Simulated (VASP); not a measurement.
Crystal: CeBPt3.

```
CELL_PARAMETERS angstrom
4.00433 0.00000 0.00000
0.00000 4.00433 0.00000
0.00000 0.00000 5.07547
ATOMIC_POSITIONS crystal
Pt 0.50000 0.00000 0.52090
Pt 0.00000 0.50000 0.52090
Pt 0.50000 0.50000 0.12010
Ce 0.00000 0.00000 0.00000
B 0.50000 0.50000 0.68000
```

```yaml
Program: VASP 6.6.1
Task: relaxation of cell and atoms
Functional: PBE
Potentials_or_basis: VASP PAW PBE potentials, release 64 (Pt, Ce, B_s)
Cutoff: 480 eV
k_mesh: 7 × 7 × 5
Occupations: fermi-dirac, width 0.05 eV
Spin: collinear spin, ferromagnetic start
Starting_moments: "[0.0, 0.0, 0.0, 1.0, 0.0] μB"
```

At the start: pressure 3.5 GPa; volume 16.28 Å³/atom.

**Question.** Where does the relaxation end?

**Answer.** Over 17 steps the energy falls by 30.0 meV/atom and the volume is 16.47 Å³/atom (+1.2 %); space group P4mm (No. 99, to 0.05 Å); moment 0.71 μB per cell.

The path:
```csv
step,energy change (eV),largest force (eV/Å),pressure (GPa),volume (Å³)
1,0.0000,1.6179,3.48,81.38
2,-0.0630,0.3954,-5.81,85.62
3,-0.0839,0.7962,-3.03,84.17
4,-0.1256,0.4692,0.48,82.37
5,-0.1280,0.2786,-0.28,82.71
6,-0.1363,0.1849,0.40,82.32
7,-0.1378,0.2028,0.86,82.08
8,-0.1423,0.1896,-0.66,82.72
9,-0.1424,0.1904,-0.56,82.67
10,-0.1464,0.1457,-0.38,82.57
11,-0.1487,0.1093,-0.12,82.41
12,-0.1498,0.0355,0.27,82.24
13,-0.1498,0.0284,0.32,82.21
14,-0.1497,0.0463,-0.42,82.56
15,-0.1500,0.0171,-0.01,82.37
16,-0.1500,0.0179,-0.02,82.37
17,-0.1500,0.0064,-0.01,82.37
```

Final structure:
```
CELL_PARAMETERS angstrom
3.98831 0.00000 0.00000
0.00000 3.98831 0.00000
0.00000 0.00000 5.17855
ATOMIC_POSITIONS crystal
Pt 0.50000 0.00000 0.51450
Pt 0.00000 0.50000 0.51450
Pt 0.50000 0.50000 0.11959
Ce 0.00000 0.00000 0.98412
B 0.50000 0.50000 0.70919
```

Caveat: the magnetic or orbital state may not be the lowest; without U or exact exchange the f levels are misplaced, which can close gaps and shift moments and volumes.

The PBE cell relaxation behind this (5 atoms in its input) took 26 min (wall time) on one MPI rank of Intel Xeon 6975P-C (Granite Rapids). The command was `mpirun -np 1 vasp_std > vasp.out`. The host was shared with other jobs.
